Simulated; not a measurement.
# NiO2 (P-3m1): notebook

Runs on NiO2. Level: PBE. Tasks: relaxation of cell and atoms.

All numbers are computed with an electronic-structure code; they aren't measurements. Logs are shortened: lines on timing, memory, paths and dates and some standing lists are left out, and cuts for length are marked.

## Step 1: The crystal as given

The structure is trigonal, space group P-3m1 (No. 164). Conventional cell: a = 2.799 Å, b = 2.799 Å, c = 4.618 Å, α = 90.00°, β = 90.00°, γ = 120.00°. Around Ni (site symmetry -3m) lie 6 O at 1.88 Å. Around O (site symmetry 3m) lie 3 Ni at 1.88 Å.

The cell comes from a database or a generator and needn't be the stable form of this composition.

## Step 2: Relaxation of cell and atoms, PBE, collinear spin, ferromagnetic start, target pressure 20 GPa, at which the enthalpy is minimised

File input.yaml:

```yaml
crystal:
  lattice:
    - [2.798781865, 0.0, 0.0]
    - [-1.3993909325, 2.4238161948, 0.0]
    - [0.0, 0.0, 4.618273]
  atoms:
    - { symbol: Ni, position: [0.0, 0.0, 0.5], spin: 1.0 }
    - { symbol: O, position: [0.3333333333, 0.6666666667, 0.293961] }
    - { symbol: O, position: [0.6666666667, 0.3333333333, 0.706039] }
hamiltonian:
  xc: pbe
  pseudopotentials: { kind: paw }
magnetization:
  spin_polarized: true
kpoints:
  mp_grid: { grid: [8, 8, 5] }
scf:
  occupations: { method: fermi_dirac, width: 0.05 }
output:
  forces: true
  stress: true
  eigenvalues: true
relax:
  f_tol: 0.01
  max_steps: 40
  cell: { stress_tol: 0.05, p_target: 20.0 }
```

Potentials or basis: built-in PAW.

Started as:

```console
$ dft run input.yaml --threads 2 --pin off --max-ram 5632MiB --backend cpu --events-out ev --progress --plain --runs-dir out
```

The program printed:

```text
Warning: RAYON_NUM_THREADS=2 ignored (pool sized by the plan → 2); use --threads N
Engine: dft, aarch64-unknown-linux-gnu
Pseudopotentials: kind: paw
Pseudopotential: Ni, paw, valence charge 18, recommended cutoff 420 eV (normal), Ni.paw
Pseudopotential: O, paw, valence charge 6, recommended cutoff 420 eV (normal), O.paw
Functional definition: PBE
  parameter kappa = 0.804
  parameter beta = 0.06672455060314922
  exchange = pbe_x(kappa = kappa, mu = beta*pi^2/3)
  correlation = pbe_c(beta = beta)
Crystal: 3 atoms, lattice volume = 31.329 Å³
Basis set: ecut = 420 eV, 603 PW (Γ), exchange–correlation on 40×40×64 points (8 copies of the dense FFT grid, shifted against one another)
Bands: 20, of which v1, the nominal top of the filled ones, is band 15 counted from 1 (14 counted from 0)
Symmetry: 12 space group operations
Space group: P-3m1 (ITA 164), of the structure as read, at distance tolerance 3.2e-5 Å
Magnetic group: BNS 164.85 (UNI 1315), of the structure as read, at distance tolerance 3.2e-5 Å
k-points: 40 of 320
Non-local potential: Ni, projectors of the file, l = 0: 3, l = 1: 2, l = 2: 3, l = 3: 1
Non-local potential: O, projectors of the file, l = 0: 2, l = 1: 2, l = 2: 1
PAW form: soft (Blöchl's): semilocal exchange-correlation on the pseudo side does not see the compensation charge
PAW one-centre angular grid: Ni, 590 points (default); XC on 64 Gauss nodes
PAW one-centre angular grid: O, 110 points (default); XC on 64 Gauss nodes
Initial density: superposition of atomic densities (chi_scale 0.1, normalization cell, long waves kept (reshape's long-wave potential 0.19 eV rms))
Starting moments: Σ|m| = 1 μB on 1 of 3 sites
Initial wavefunctions: pseudopotential atomic-orbital guess
Functional: x = pbe(κ = 0.804, μ = 0.2195149727645171), c = pbe(β = 0.06672455060314922)
SCF iter   1: F=—  HF=-6970.309192 eV  |F-HF|=—  |Δ(HF+E_count)|=         —  Δρ=1.38e-1 (↑5.98e-2 ↓1.38e-1)  dr2=8.41e0  dr2_m=8.33e-1  M=0.026 μB ∫|m|=0.625 μB  β_m=0.30  ethr=3.10e-3  ⟨swp⟩=5.6  Hψ=6947  notcnv=0
Mixer restart at iter 1: flushing history
preconditioner: auto → none  [metal: Δε(μ)=0.075 eV  Ē_g=14.285 eV  σ=0.050 eV  W_gap=0.35  n_scr=8 (ndim 8)  ℏωp=31.1 eV  f_vac=0.147  D(μ)=0.38/eV (n_scr^D=2)  sad-step TF]
SCF iter   2: F=—  HF=-6971.348367 eV  |F-HF|=—  |Δ(HF+E_count)|=    1.04e0  Δρ=6.51e-2 (↑4.92e-2 ↓6.51e-2)  dr2=1.06e0  dr2_m=5.55e-1  M=0.010 μB ∫|m|=0.524 μB  β_m=0.37  ethr=3.10e-3  ⟨swp⟩=3.0  Hψ=3985  notcnv=0  defer=33
SCF iter   3: F=—  HF=-6971.505956 eV  |F-HF|=—  |Δ(HF+E_count)|=   1.58e-1  Δρ=4.70e-2 (↑2.60e-2 ↓4.70e-2)  dr2=5.50e-1  dr2_m=2.54e-1  M=0.000 μB ∫|m|=0.402 μB  β_m=0.51  ethr=3.10e-3  ⟨swp⟩=2.1  Hψ=2617  notcnv=0  defer=22
SCF iter   4: F=—  HF=-6971.707679 eV  |F-HF|=—  |Δ(HF+E_count)|=   2.02e-1  Δρ=1.66e-2 (↑1.66e-2 ↓4.75e-3)  dr2=4.18e-2  dr2_m=2.62e-2  M=0.000 μB ∫|m|=0.168 μB  β_m=0.75  ethr=1.83e-3  ⟨swp⟩=2.8  Hψ=2679  notcnv=0  defer=22
SCF iter   5: F=—  HF=-6971.744936 eV  |F-HF|=—  |Δ(HF+E_count)|=         —  Δρ=9.66e-3 (↑9.66e-3 ↓3.85e-3)  dr2=1.72e-2  dr2_m=8.95e-3  M=-0.000 μB ∫|m|=0.059 μB  β_m=0.75  ethr=1.39e-4  ⟨swp⟩=3.3  Hψ=3475  notcnv=0  defer=6
Mixer restart at iter 5: flushing history
SCF iter   6: F=—  HF=-6971.766555 eV  |F-HF|=—  |Δ(HF+E_count)|=   2.16e-2  Δρ=1.60e-2 (↑1.05e-2 ↓1.60e-2)  dr2=1.54e-1  dr2_m=2.32e-3  M=-0.000 μB ∫|m|=0.033 μB  β_m=0.35  ethr=5.73e-5  ⟨swp⟩=2.9  Hψ=3328  notcnv=0  defer=6  recentre
SCF iter   7: F=—  HF=-6971.743592 eV  |F-HF|=—  |Δ(HF+E_count)|=   2.30e-2  Δρ=8.68e-3 (↑8.68e-3 ↓1.52e-3)  dr2=2.01e-2  dr2_m=4.55e-3  M=-0.000 μB ∫|m|=0.043 μB  β_m=0.25  ethr=5.73e-5  ⟨swp⟩=2.9  Hψ=3901  notcnv=0  defer=6
SCF iter   8: F=—  HF=-6971.741504 eV  |F-HF|=—  |Δ(HF+E_count)|=   2.09e-3  Δρ=3.03e-3 (↑3.03e-3 ↓2.34e-3)  dr2=2.26e-4  dr2_m=2.01e-3  M=-0.000 μB ∫|m|=0.029 μB  β_m=0.36  ethr=5.73e-5  ⟨swp⟩=2.0  Hψ=2281  notcnv=0  defer=6
SCF iter   9: F=—  HF=-6971.741720 eV  |F-HF|=—  |Δ(HF+E_count)|=   2.17e-4  Δρ=7.20e-4 (↑3.72e-4 ↓7.20e-4)  dr2=2.85e-5  dr2_m=8.46e-5  M=-0.000 μB ∫|m|=0.006 μB  β_m=0.46  ethr=7.52e-7  ⟨swp⟩=2.0  Hψ=2713  notcnv=0  defer=6
SCF iter  10: F=—  HF=-6971.741751 eV  |F-HF|=—  |Δ(HF+E_count)|=   3.07e-5  Δρ=6.53e-5 (↑6.33e-5 ↓6.53e-5)  dr2=6.49e-7  dr2_m=8.36e-7  M=-0.000 μB ∫|m|=0.001 μB  β_m=0.73  ethr=9.52e-8  ⟨swp⟩=2.4  Hψ=2415  notcnv=0  defer=6
[... 180 lines left out ...]
SCF 12 converged in 6 iterations: F = -6971.440587 eV  dr2 = 4.25e-9
relax step  12: F+E_penalty+E_count = -6971.44058719 eV  Δ(F+E_penalty+E_count) = +9.932e-4 eV  max|allowed force component| = 1.055e-4 eV/Å  Δτ_max = 0.0003 Å  P = +19.999 GPa  Ω = 25.314 Å³  energy of the carried Pulay correction = +6.014e-5 eV  (6 SCF iters, dr2 threshold 1.59e-8 eV, accepted)
iter 1 solved again at ethr=4.08e-8 eV; its pass at ethr=3.10e-3 eV (dr2=1.22e-5 eV) is discarded
SCF iter   1: F=—  HF=-6971.440552 eV  |F-HF|=—  |Δ(HF+E_count)|=         —  Δρ=2.42e-6 (↑2.27e-6 ↓2.42e-6)  dr2=2.37e-9  dr2_m=2.29e-12  M=-0.000 μB ∫|m|=0.000 μB  β_m=0.65  ethr=4.08e-8  ⟨swp⟩=3.4  Hψ=11574  notcnv=0
SCF iter   2: F=—  HF=-6971.440553 eV  |F-HF|=—  |Δ(HF+E_count)|=   5.40e-7  Δρ=2.32e-6 (↑2.32e-6 ↓2.20e-6)  dr2=3.42e-9  dr2_m=1.05e-12  M=-0.000 μB ∫|m|=0.000 μB  β_m=0.30  ethr=7.89e-12  ⟨swp⟩=3.0  Hψ=3300  notcnv=0
SCF iter   3: F=—  HF=-6971.440553 eV  |F-HF|=—  |Δ(HF+E_count)|=  6.38e-10  Δρ=8.14e-7 (↑7.77e-7 ↓8.14e-7)  dr2=1.72e-10  dr2_m=1.09e-12  M=-0.000 μB ∫|m|=0.000 μB  β_m=0.44  ethr=7.89e-12  ⟨swp⟩=2.5  Hψ=2556  notcnv=0
SCF iter   4: F=—  HF=-6971.440553 eV  |F-HF|=—  |Δ(HF+E_count)|=  1.40e-10  Δρ=3.29e-7 (↑3.29e-7 ↓3.12e-7)  dr2=1.82e-11  dr2_m=5.86e-13  M=-0.000 μB ∫|m|=0.000 μB  β_m=0.50  ethr=1.00e-12  ⟨swp⟩=2.0  Hψ=2228  notcnv=0
SCF iter   5: F=—  HF=-6971.440553 eV  |F-HF|=—  |Δ(HF+E_count)|=  6.37e-11  Δρ=1.39e-7 (↑1.39e-7 ↓1.09e-7)  dr2=1.42e-11  dr2_m=1.68e-13  M=-0.000 μB ∫|m|=0.000 μB  β_m=0.75  ethr=1.00e-12  ⟨swp⟩=1.0  Hψ=1600  notcnv=0
SCF iter   6: F=—  HF=-6971.440553 eV  |F-HF|=—  |Δ(HF+E_count)|=  1.55e-11  Δρ=2.55e-7 (↑2.55e-7 ↓2.38e-7)  dr2=4.83e-11  dr2_m=1.94e-14  M=0.000 μB ∫|m|=0.000 μB  β_m=0.87  ethr=1.00e-12  ⟨swp⟩=1.0  Hψ=1600  notcnv=0
SCF iter   7: F=-6971.440553 eV  HF=-6971.440553 eV  |F-HF|=9.09e-13  |Δ(HF+E_count)|=  4.55e-12  Δρ=5.91e-8 (↑5.91e-8 ↓5.44e-8)  dr2=2.60e-12  dr2_m=1.35e-15  M=0.000 μB ∫|m|=0.000 μB  ethr=1.00e-12  ⟨swp⟩=3.9  Hψ=6284  notcnv=0
the starting moments were not kept: the SCF closed with an absolute magnetisation of 3.9e-8 μB, where they sum to 1 μB in size (1 site). That is at most 0.1 of that sum. Measured as dr2_m measures the in/out step, that magnetisation stands 1.3e-15 eV from none, at or under the dr2_threshold of 3.0e-11 eV: it is no larger than a step whose dr2_m would equal this threshold.
SCF 13 converged in 7 iterations: F = -6971.440553 eV  dr2 = 2.60e-12
relax step  13: F+E_penalty+E_count = -6971.44055259 eV  Δ(F+E_penalty+E_count) = +3.460e-5 eV  max|allowed force component| = 5.196e-5 eV/Å  Δτ_max = 0.0000 Å  P = +19.997 GPa  Ω = 25.314 Å³  stress off target by 6.80e-3 GPa  SCF on the basis re-selected at this cell (its energy is not comparable with the rows above)  (7 SCF iters)
basis re-selected at this cell: Δ(F+E_penalty+E_count) = +3.460e-5 eV, ΔP = -0.002 GPa vs the last step (what re-selecting the basis moved, of the pressure what is left beyond the Pulay correction that the steps carried, after the strain that the cell walked since its last selection, with what the two solves' SCF thresholds leave and, on support functions, any second-order correction that the steps lacked; it is no measure of the basis error at this ecutwfc). This SCF's stress stands 6.80e-3 GPa from its target on what of the cell is left free (relax.cell.stress_tol is 5.00e-2 GPa) and its largest allowed force component is 5.20e-5 eV/Å (relax.f_tol is 1.00e-2 eV/Å): within both
SCF converged after 7 iterations
Magnetization: 0.0000 μB (15.0000 up, 15.0000 down)
Absolute magnetization: 0.0000 μB (∫|ρ↑−ρ↓|, with the PAW one-centre terms)
Spin contamination: 0.0000 ħ² per cell (⟨S²⟩ above its minimum at these occupations)
Per-site moments (μB) at R_I (Å): [(1.7090299315391188e-8, 0.7636514258338666), (-9.376911823448445e-9, 0.7636514258338666), (-9.376911794079197e-9, 0.7636514258338666)]
Free energy (F): -6971.440553 eV
Harris-Foulkes:  -6971.440553 eV  (|F-HF|=9.09e-13)
Internal energy: -6971.440520 eV  (E = F + TS)
E sigma→0 (E₀):  -6971.440536 eV
Entropy (-TS):   -0.000033 eV (-0.011 meV/atom)
Fermi energy:    11.657953 eV
--- Per-component energies (eV) ---
  E_band       = -397.725156
  E_kinetic    = 627.669349
  E_local      = -4951.001900  (includes V_loc(G=0)·N_el)
  E_nonlocal   = 722.540797
  E_hartree    = 2038.211389
  E_xc         = -232.357786
  E_vxc        = -297.752951  (∫ρ·V_xc dr)
  E_paw        = -1934.367071  (= ΣΔE_a)
  E_vpaw       = -575.608127  (= ΣTr[D̂ρ^β])
  E_aug_tail   = 0.004795  (compensation charges beyond the density's cutoff)
  E_ewald      = -3242.140093
  E_smearing   = -0.000033  (= −TS)
  E_closure    = 0.000000  (closes the sum)
  Σ components = -6971.440553   (vs F -6971.440553, Δ=0.00e0)
--- Forces (eV/Å), atoms counted from 1 ---
  atom   1  Ni     0.00000000     0.00000000     0.00000000
  atom   2  O     -0.00000000    -0.00000000    -0.00005196
  atom   3  O      0.00000000     0.00000000     0.00005196
  max |Σ_I F_I| component: 1.85e-17 eV/Å
--- Stress (GPa, compression-positive) ---
       19.998699       0.000000       0.000000
       -0.000000      19.998699       0.000000
        0.000000       0.000000      19.993200
  P = ⅓ Tr σ = 19.9969 GPa (199.969 kbar)
--- Band table (eV; the first three rows and the last of 80) ---
  k-point 0 ↑: bands = ["-93.2930", "-53.7235", "-53.7235", "-53.4650", "-9.3195", "-5.9999", "4.2415", "5.1966", "5.1966", "8.7786", "8.7786", "9.9148", "9.9148", "10.4709", "11.1431", "13.1613", "13.1613", "19.6808", "22.1747", "30.4867"]
  k-point 1 ↑: bands = ["-93.2930", "-53.7235", "-53.7235", "-53.4652", "-9.1385", "-6.3298", "4.7709", "5.2267", "5.2267", "8.7684", "8.7684", "9.8073", "9.8073", "9.8616", "11.0918", "13.2690", "13.2690", "20.3020", "22.3608", "30.1471"]
  k-point 2 ↑: bands = ["-93.2930", "-53.7235", "-53.7235", "-53.4654", "-8.7336", "-6.9584", "5.2761", "5.2761", "5.9553", "8.5294", "8.7538", "8.7538", "9.6389", "9.6389", "11.0635", "13.4323", "13.4323", "21.5472", "22.3899", "29.9943"]
  k-point 39 ↓: bands = ["-93.2868", "-53.7720", "-53.7561", "-53.4557", "-6.8792", "-6.8090", "4.4858", "4.8108", "6.2591", "7.0073", "7.5664", "8.1288", "9.1595", "9.8762", "10.1008", "12.8666", "13.0581", "24.7166", "26.1473", "26.9389"]
--- Relaxed structure (10 steps of the walk, 10 accepted, 3 SCFs on fresh bases) ---
  F+E_penalty+E_count = -6971.44055259 eV   max|allowed force component| = 5.196e-5 eV/Å   (the final SCF, on the basis selected at the relaxed cell)
  cell:  # Å, volume = 25.3140 Å³
    - [2.766188269120764, 0.0, 0.0]
    - [-1.383094134560382, 2.395589312709087, 3.948748332396358e-34]
    - [0.0, 7.52383693394174e-34, 3.8200221728695865]
  atoms:
    - { symbol: Ni, position: [1.8397960065647513e-34, 0.0, 0.5] }
    - { symbol: O, position: [0.3333333333333333, 0.6666666666666666, 0.25490137438867955] }
    - { symbol: O, position: [0.6666666666666666, 0.3333333333333333, 0.7450986256113206] }
```

It took 30 s on 2 threads of Arm Neoverse V1, shared host; peak memory 0.32 GiB.

Results:

* Free energy: -6971.4406 eV
* Relaxed volume: 8.44 Å³/atom
* Relaxed cell: a = 2.766 Å, b = 2.766 Å, c = 3.820 Å, α = 90.00°, β = 90.00°, γ = 120.00°
* Space group after relaxing (to 0.05 Å): P-3m1 (No. 164)
* Energy change on relaxing (the enthalpy is what falls): +100.4 meV/atom
* Ionic steps: 13
* Pressure after relaxing: 20.0 GPa
* Band gap on the k mesh: 0.81 eV, indirect (least direct gap 0.99 eV)
* Net moment: 0.00 μB per cell
* Absolute moment: 0.00 μB per cell

Step by step:
```csv
step,energy change (eV),largest force (eV/Å),volume (Å³)
1,0.0000,0.0414,31.33
2,0.0588,0.0271,28.95
3,0.1593,0.1796,27.02
4,0.2541,0.0510,25.69
5,0.3028,0.1446,25.21
6,0.2677,0.0627,25.50
7,0.2730,0.0000,25.45
8,0.2849,0.0012,25.45
9,0.2999,0.0027,25.32
10,0.2995,0.0003,25.32
11,0.3002,0.0004,25.32
12,0.3012,0.0001,25.31
13,0.3012,0.0001,25.31
```

Final structure:
```
CELL_PARAMETERS angstrom
2.76619 0.00000 0.00000
-1.38309 2.39559 0.00000
0.00000 0.00000 3.82002
ATOMIC_POSITIONS crystal
Ni 0.00000 0.00000 0.50000
O 0.33333 0.66667 0.25490
O 0.66667 0.33333 0.74510
```

Levels at points of the mesh, in eV from the valence-band top:
Spin up:
```
            k point  band 12  band 13  band 14  band 15  band 16  band 17  band 18  band 19
 (0.00, 0.00, 0.00)    -1.35    -1.35    -0.79    -0.12     1.90     1.90     8.42    10.91
(0.00, -0.50, 0.00)    -3.31    -2.08    -1.98    -1.25     1.34     2.17    13.04    13.21
```
Spin down:
| k point | band 11 | band 12 | band 13 | band 14 | band 15 | band 16 | band 17 | band 18 | band 19 | band 20 |
| --- | --- | --- | --- | --- | --- | --- | --- | --- | --- | --- |
| (0.00, 0.00, 0.00) | -2.48 | -1.35 | -1.35 | -0.79 | -0.12 | 1.90 | 1.90 | 8.42 | 10.91 | 19.23 |
| (0.00, -0.50, 0.00) | -3.50 | -3.31 | -2.08 | -1.98 | -1.25 | 1.34 | 2.17 | 13.04 | 13.21 | 16.28 |

Caveat: the volume moved by over 15 %; odd divisions of the mesh miss points on the zone boundary, where band edges often lie, so the gap on the mesh can be too wide; the plane-wave basis is chosen anew once the cell has moved, so the energies of steps on either side of that aren't comparable; the pressure holds a Pulay correction of +1.1 GPa for the finite cutoff; the starting moments weren't kept. A k mesh can miss the band edges.

## Step 3: Relaxation of cell and atoms, PBE, collinear spin, ferromagnetic start, target pressure 30 GPa, at which the enthalpy is minimised

Edit input.yaml of step 2 so:

```diff
@@ -25,2 +25,2 @@
   max_steps: 40
-  cell: { stress_tol: 0.05, p_target: 20.0 }
+  cell: { stress_tol: 0.05, p_target: 30.0 }
```

Potentials or basis: built-in PAW.

Started as:

```console
$ dft run input.yaml --threads 2 --pin off --max-ram 5632MiB --backend cpu --events-out ev --progress --plain --runs-dir out
```

It took 29 s on 2 threads of Arm Neoverse V1, shared host; peak memory 0.33 GiB.

It converged, with:

| Item | Value |
| --- | --- |
| Free energy | -6971.2494 eV |
| Relaxed volume | 8.02 Å³/atom |
| Relaxed cell | a = 2.746 Å, b = 2.746 Å, c = 3.685 Å, α = 90.00°, β = 90.00°, γ = 120.00° |
| Space group after relaxing (to 0.05 Å) | P-3m1 (No. 164) |
| Energy change on relaxing (the enthalpy is what falls) | +164.1 meV/atom |
| Ionic steps | 13 |
| Pressure after relaxing | 30.0 GPa |
| Band gap on the k mesh | 0.79 eV, indirect (least direct gap 0.98 eV) |
| Net moment | 0.00 μB per cell |
| Absolute moment | 0.00 μB per cell |

Step by step:
| step | energy change (eV) | largest force (eV/Å) | volume (Å³) |
| --- | --- | --- | --- |
| 1 | 0.0000 | 0.0414 | 31.33 |
| 2 | 0.0835 | 0.1025 | 28.65 |
| 3 | 0.2385 | 0.3462 | 26.46 |
| 4 | 0.3658 | 0.2089 | 25.01 |
| 5 | 0.4889 | 0.2535 | 24.04 |
| 6 | 0.4657 | 0.0063 | 24.15 |
| 7 | 0.4602 | 0.0004 | 24.18 |
| 8 | 0.4731 | 0.0002 | 24.18 |
| 9 | 0.4957 | 0.0163 | 24.05 |
| 10 | 0.4906 | 0.0001 | 24.08 |
| 11 | 0.4915 | 0.0001 | 24.08 |
| 12 | 0.4924 | 0.0000 | 24.07 |
| 13 | 0.4924 | 0.0000 | 24.07 |

Final structure:
```yaml
crystal:
  lattice:
    - [2.74646, 0.00000, 0.00000]
    - [-1.37323, 2.37851, 0.00000]
    - [0.00000, 0.00000, 3.68533]
  atoms:
    - { symbol: Ni, position: [0.00000, 0.00000, 0.50000] }
    - { symbol: O, position: [0.33333, 0.66667, 0.24719] }
    - { symbol: O, position: [0.66667, 0.33333, 0.75281] }
```

Levels at points of the mesh, in eV from the valence-band top:
Spin up:
```csv
k point,band 13,band 14,band 15,band 16,band 17,band 18
"(0.00, 0.00, 0.00)",-1.45,-0.90,-0.03,1.80,1.80,8.66
"(0.00, -0.50, 0.00)",-2.20,-2.12,-1.33,1.28,2.20,13.21
```
Spin down:
| k point | band 13 | band 14 | band 15 | band 16 | band 17 | band 18 |
| --- | --- | --- | --- | --- | --- | --- |
| (0.00, 0.00, 0.00) | -1.45 | -0.90 | -0.03 | 1.80 | 1.80 | 8.66 |
| (0.00, -0.50, 0.00) | -2.20 | -2.12 | -1.33 | 1.28 | 2.20 | 13.21 |

Caveat: the volume moved by over 15 %; odd divisions of the mesh miss points on the zone boundary, where band edges often lie, so the gap on the mesh can be too wide; the plane-wave basis is chosen anew once the cell has moved, so the energies of steps on either side of that aren't comparable; the pressure holds a Pulay correction of +1.2 GPa for the finite cutoff; the starting moments weren't kept. A k mesh can miss the band edges.
